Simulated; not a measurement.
## SiC: stiffness from a series of strains

```
CELL_PARAMETERS angstrom
3.07600 0.00000 0.00000
-1.53800 2.66389 0.00000
0.00000 0.00000 5.04800
ATOMIC_POSITIONS crystal
Si 0.33333 0.66667 0.00000
Si 0.66667 0.33333 0.50000
C 0.33333 0.66667 0.38500
C 0.66667 0.33333 0.88500
```

Atoms are numbered in the order listed.

The geometry is COD entry 9008875, unchecked; take it as a test cell.

Computed with an electronic-structure code, DFT, PBEsol, all-electron LAPW, scalar-relativistic.

The runs use a Γ-centred 15×15×8 k mesh, Fermi–Dirac smearing of 0.08 eV, basis error target 1 meV/atom, no spin polarisation.

The strain is applied along the Cartesian axes of the cell as listed (the other components stay zero). Fractional coordinates are held (clamped ions).

σ is the change of stress from the unstrained cell, whose pressure is 0.21 GPa (positive in compression); in σ tension is positive, so slopes are stress–strain coefficients at that pressure.

Only quantities that a quadratic follows smoothly over the whole series are listed; rougher ones are left out.

```csv
εzz,σzz (GPa),σxx (GPa)
-0.0300,-17.27,-1.37
-0.0200,-11.06,-0.89
-0.0100,-5.32,-0.43
0.0000,0.00,0.00
0.0200,9.45,0.79
0.0300,13.64,1.16
```

**Question.** Fit the series and read off the stiffness at zero strain.

**Answer.** Least-squares fits y = p0 + p1 x + p2 x² to the rows give σzz (GPa): p1 = 514, p2 = -2000; σxx (GPa): p1 = 42.1, p2 = -120. So C33 = 514 GPa and C13 = 42 GPa, for these axes.

**Question.** One run, at εzz = 0.0100, is withheld. Predict its row.

**Answer.** The fits give 4.95, 0.41; the run gave 4.91, 0.41.

Time and hardware: 7 timed runs behind this (inputs of 4 atoms) took 37 to 92 s of wall time each (median 76 s), on one thread of Arm Neoverse V2 or Intel Xeon 6975P-C (Granite Rapids). Launch command: `dft run input.yaml --threads 1 --pin off --max-ram 6144MiB --backend cpu --events-out ev --progress --plain --runs-dir out`. The hosts were shared, and the program was a development build.
